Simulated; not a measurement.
**KNaTi4P6O24, one structure, two calculations**

Cell: a computed structure from the Materials Project (it need not be an observed phase), taken as it stands.

Space group R-3:H (No. 148); a = 8.5636, c = 22.8351 Å, γ = 120.00°.

```csv
site,Wyckoff,site symmetry,x,y,z
K,3a,-3.,0.0000,0.0000,0.0000
Na,3b,-3.,0.0000,0.0000,0.5000
Ti3,6c,3.,0.0000,0.0000,0.6471
Ti4,6c,3.,0.0000,0.0000,0.1477
P,18f,1,0.0502,0.3829,0.4170
O13,18f,1,0.5361,0.7079,0.4712
O16,18f,1,0.8368,0.0401,0.3045
O25,18f,1,0.8046,0.8348,0.4065
O28,18f,1,0.3639,0.4996,0.5714
```

One atom of each set is listed; the run and its k-mesh use a cell of 36 atoms with edges of 9.08, 9.08, 9.08 Å.

First run. Level of theory: DFT, PBE, plane waves and PAW, scalar-relativistic, 420 eV cutoff, Γ-centred 3×3×3 k-points, Fermi–Dirac smearing 0.02 eV.

```tsv
site	V_zz (10²¹ V/m²)	η
K	-3.54	0.00
Na	-0.92	0.00
Ti3	-0.31	0.00
Ti4	0.066	0.00
P	0.72	0.37
O13	9.62	0.09
O16	9.77	0.08
O25	9.74	0.20
O28	9.86	0.12
```

Second run. The same atoms and settings, except that the functional is r2SCAN and the cutoff is 500 eV.

Task: Given the first result, estimate the second.

Result: 

```csv
site,V_zz,η,change of V_zz
K,-3.84,0.00,-0.30
Na,-0.95,0.00,-0.03
Ti3,-0.34,0.00,-0.03
Ti4,0.043,0.00,-0.02
P,0.69,0.43,-0.03
O13,9.82,0.09,+0.20
O16,9.97,0.08,+0.20
O25,9.98,0.20,+0.24
O28,10.11,0.11,+0.25
```

The largest change of V_zz is on K, from -3.54 to -3.84. In per cent, |V_zz| changes by +8 on K, +3 on Na, -4 on P, +2 to +3 on O (all sites that start above 0.5).

For the second run: At this cell the principal stresses reach 5 GPa in size with r2SCAN, which can matter for small gradients. The largest force is 0.3 eV/Å, so the atoms aren't at the calculated equilibrium and relaxing them would move these values.

Run times: of two timed runs behind this (inputs of 36 atoms), the shorter took 90 s of wall time and the longer 2.9 min, on one thread of Arm Neoverse V1. Launch command: `dft run input.yaml --threads 1 --pin off --max-ram 2560MiB --backend cpu --events-out ev --progress --plain --runs-dir out`. The hosts were shared, and the program was a development build.
